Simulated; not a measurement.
Is this Ti₂O structure a true minimum?

It was relaxed at this level from a cell as deposited in COD.

All numbers below come from DFT PBE, scalar-relativistic, plane waves, PAW. Cutoff 420 eV; k points 18×18×10 on the computed 3-atom cell (Γ-centred); Gaussian smearing, width 0.10 eV; no spin polarisation.

The cell below (3 atoms, space group P-3m1 (No. 164)) is relaxed within its symmetry.

```cif
data_structure
_symmetry_space_group_name_H-M 'P 1'
_symmetry_Int_Tables_number 1
_cell_length_a 2.9790
_cell_length_b 2.9790
_cell_length_c 4.8053
_cell_angle_alpha 90.000
_cell_angle_beta 90.000
_cell_angle_gamma 120.000
_cell_volume 36.93
loop_
_atom_site_label
_atom_site_type_symbol
_atom_site_fract_x
_atom_site_fract_y
_atom_site_fract_z
_atom_site_occupancy
Ti1 Ti 0.66667 0.33333 0.26617 1
Ti2 Ti 0.33333 0.66667 0.73383 1
O1 O 0.00000 0.00000 0.00000 1
```

For the test a repeat of it with 6 atoms (edges 2.98, 4.81, 5.16 Å) was strained at random (σ = 1.5 % a component), the atoms were moved at random (σ = 0.05 Å), and all was relaxed again on a coarse 8×4×4 mesh (in the run’s order of axes) with 0.20 eV smearing, with no symmetry imposed.

Q: Does it come back?

A: It returns, within 1 meV/atom of the unmoved cell on that mesh and with the same symmetry when read at 0.1 Å. So it is stable against the distortions that fit this cell and that this random move excites. Modes that don't fit the cell aren't tested.

Wall time of the runs, where recorded: PBE single point (6 atoms), 7.5 s; PBE cell relaxation (2 runs, 3 to 6 atoms), 84 s to 2.6 min each. They ran on one thread of AMD EPYC 7R43 (Zen 3). Launch command: `dft run input.yaml --threads 1 --pin off --max-ram 2560MiB --backend cpu --events-out ev --progress --plain --runs-dir out`. The times give a sense of scale, and aren't a controlled comparison. The hosts were shared, so the times are rough. The program was a development build.
